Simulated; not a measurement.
What is wrong with this input? (Al₂O₃)

Someone meant to compute Al₂O₃ with r2SCAN, plane waves and PAW and wrote this input.

```yaml
crystal:
  lattice:
    - [1.500843248, 0.8665122532, 5.76671378]
    - [-1.500843248, 0.8665122532, 5.76671378]
    - [0.0, -1.7330245065, 5.76671378]
  atoms:
    - { symbol: Al, position: [0.80706128, 0.80706128, 0.80706128] }
    - { symbol: Al, position: [0.30673961, 0.30673961, 0.30673961] }
    - { symbol: O, position: [0.97182741, 0.97182741, 0.97182741] }
    - { symbol: O, position: [0.41787587, 0.41787587, 0.41787587] }
    - { symbol: O, position: [0.19349481, 0.19349481, 0.19349481] }
basis:
  ecutwfc: 500
kpoints:
  mp_grid: { grid: [12, 12, 12] }
hamiltonian:
  xc: r2scan
scf:
  occupations: { method: gaussian, width: 0.02 }
  max_iter: 12
  convergence: { dr2_threshold: "1e-19 eV" }
output:
  forces: true
  stress: true
  eigenvalues: true
```

Command:

```bash
dft run input.yaml --threads 1 --pin off --max-ram 2560MiB --backend cpu --events-out ev --progress --plain --runs-dir out
```

The program printed (HF is the Harris–Foulkes energy, dr2 the density residual in eV):

```text
basis.fft_grid_basis auto: the FFT boxes are laid along the combinations [[1, 0, -1], [0, 1, -1], [0, 0, 1]] of the cell's own vectors, 3.002, 3.002 and 6.021 Å long. The dense box has 24×24×45 points. Along the cell's own vectors, as sized, it would have 45×45×45, 3.52 times as many. Of the 6 symmetry operations that the crystal satisfies within crystal.symmetry.tolerance (time reversal apart …
Pseudopotential: Al, paw, valence charge 3, recommended cutoff 500 eV (meta_gga)
Pseudopotential: O, paw, valence charge 6, recommended cutoff 500 eV (meta_gga)
Crystal: 5 atoms, lattice volume = 44.998 Å³
Basis set: ecut = 500 eV, 1167 PW (Γ), FFT grids on a1−a3, a2−a3, a3, exchange–correlation on 96×96×180 points (64 copies of the dense FFT grid, shifted against one another)
Bands: 17, of which v1, the nominal top of the filled ones, is band 12 counted from 1 (11 counted from 0)
Symmetry: 6 space group operations
Space group: R3m (ITA 160), of the structure as read, at distance tolerance 3.6e-5 Å
k-points: 189 of 1728 (time reversal used)
PAW frozen core: Al, regenerated for the run's functional (the file was generated under x = pbe(κ = 0.804, μ = 0.2195), c = pbe(β = 0.0667))
PAW frozen core: O, regenerated for the run's functional (the file was generated under x = pbe(κ = 0.804, μ = 0.2195), c = pbe(β = 0.0667))
Initial density: superposition of atomic densities, corrected by the library's trained network
SCF iter   1: HF=-2794.552294 eV  Δρ=9.19e-3  dr2=3.99e-2  dr2_τ=3.22e-1
SCF iter   2: HF=-2794.780756 eV  Δρ=5.57e-3  dr2=5.32e-3  dr2_τ=1.29e-3
SCF iter   3: HF=-2794.780550 eV  Δρ=2.24e-3  dr2=1.11e-3  dr2_τ=1.51e-4
automatic band count: iteration 3 solves 16 bands in place of 17: the levels show a gap, and the empty bands left out lie too high to hold charge; the band table lists the bands solved (type scf.n_extra_bands for more)
SCF iter   4: HF=-2794.780519 eV  Δρ=1.18e-3  dr2=5.19e-4  dr2_τ=7.64e-5
   ...
SCF iter  10: HF=-2794.780379 eV  Δρ=2.04e-7  dr2=9.29e-12  dr2_τ=2.49e-12
SCF iter  11: HF=-2794.780379 eV  Δρ=3.24e-8  dr2=3.71e-13  dr2_τ=3.13e-14
SCF iter  12: HF=-2794.780379 eV  Δρ=5.80e-9  dr2=2.07e-14  dr2_τ=2.55e-15
automatic band count: iteration 12 solves 17 bands in place of 16: the SCF can't look for a level among the bands left out, or has no iteration left to take one in, so it keeps every band
Error: did not converge after 12 iterations: dr2 = 2.07e-14 (threshold 1.00e-19), under the density mixer `msr1`, which `scf.mixing.algorithm: auto` chose by the deck's other keys (type `scf.mixing.algorithm: msr1` to keep it); raise `scf.max_iter`, which need not help a stalled SCF …
```

Problem. Why did this happen?

Solution. The fault is an SCF threshold too tight for the iterations allowed. The residual can't fall so far within the iterations allowed. The cure is the default threshold.

Mended input, as a difference:

```diff
 scf:
-  max_iter: 12
-  convergence: { dr2_threshold: "1e-19 eV" }
```

The mended run converges, with a pressure of 0.68 GPa, a largest force of 0.023 eV/Å.

The mended run took 23 s on 1 thread of Intel(R) Xeon(R) 6975P-C (Granite Rapids) (shared host), peak memory 0.58 GiB.

This form isn't the usual stable structure of the compound.